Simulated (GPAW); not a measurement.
Runs of GPAW 26.7.0 on BaPbO3. Symmetry: Pm-3m, No. 221, cubic system. Conventional cell: a = 4.362 Å, b = 4.362 Å, c = 4.362 Å, α = 90.00°, β = 90.00°, γ = 90.00°. Pb (site symmetry m-3m) has 6 O at 2.18 Å as nearest neighbours. Ba (site symmetry m-3m) is surrounded by 12 O at 3.08 Å. Around O (site symmetry 4/mmm) lie 2 Pb at 2.18 Å. The cell comes from a database or a generator and needn't be the stable form of this composition.

| level | gap on the mesh (eV) | pressure (GPa) | relaxed volume (Å³/atom) |
| --- | --- | --- | --- |
| PBEsol+D3(BJ)+ATM | none | 0.0 | (a) |
| PBEsol+D4 | none | -0.2 | 15.48 |
| PBEsol | none | -0.1 | 15.65 |
| PBEsol+D3(BJ) | none | 0.0 | 15.31 |
| PBEsol+D3 | none | -0.1 | (b) |

Alike in all rows: task relaxation of cell and atoms; potentials or basis PAW data sets generated in the run's folder for this functional, pw; no spin polarisation; cell relaxed; k mesh 6 × 6 × 6; cutoff (eV) 800; smearing fermi-dirac 0.05 eV.

Fill in the values left out.

(a) 15.35; (b) 15.49.

Caveats: the real-space grid changes only in steps as the cell moves; pairwise dispersion overbinds metals, which lowers pressure and volume (some runs).

A k mesh can miss the band edges, and the runs leave out spin-orbit coupling on Ba, Pb.

A gap of «none» marks a metal or a gap under the smearing width.

Time and hardware: 5 timed runs behind this (inputs of 5 atoms) took 5.6 to 6.8 min of wall time each (median 5.8 min), on one thread of Arm Neoverse N1. Among them: PBEsol cell relaxation, 5.6 min; PBEsol+D3 cell relaxation, 5.7 min; PBEsol+D4 cell relaxation, 5.8 min; PBEsol+D3(BJ) cell relaxation, 6.7 min. The times give a sense of scale, and aren't a controlled comparison. The hosts were shared, so the times are rough.
